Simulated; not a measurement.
# ZnO (zincite): the effect of functional

Crystal: ZnO (zincite).

```
Zn O
1.0
     3.24931    0.00000    0.00000
    -1.62465    2.81398    0.00000
     0.00000    0.00000    5.20571
Zn O
2 2
Cartesian
  1.6247 0.9380 0.0000
  0.0000 1.8760 2.6029
  0.0000 1.8760 4.5759
  1.6247 0.9380 1.9730
```

Alike in all runs:

* Program: an electronic-structure code
* Task: band structure
* Potentials or basis: all-electron LAPW, scalar-relativistic
* Cutoff: 397 eV (chosen from the basis error)
* Basis error allowed: 0.002 eV/atom
* k mesh: 9 × 9 × 5
* Occupations: fermi-dirac, width 0.05 eV
* Spin: no spin polarisation

```csv
functional,gap on the mesh (eV),pressure (GPa),largest force (eV/Å)
PBE,0.82,4.8,0.07
LDA,0.75,-7.1,0.05
PBEsol,?,?,?
r2SCAN,1.26,-1.1,0.07
```

Question: What does the run with functional PBEsol give?

Answer: gap on the mesh 0.72 eV; pressure -1.5 GPa; largest force 0.06 eV/Å.

Timing: 4 timed runs behind this (inputs of 4 atoms) took 29 to 34 s of wall time each, on 2 threads of Arm Neoverse V2. Among them: LDA band structure, 29 s; r2SCAN band structure, 34 s. Each time covers all that its run computed. The hosts were shared, and the program was a development build.
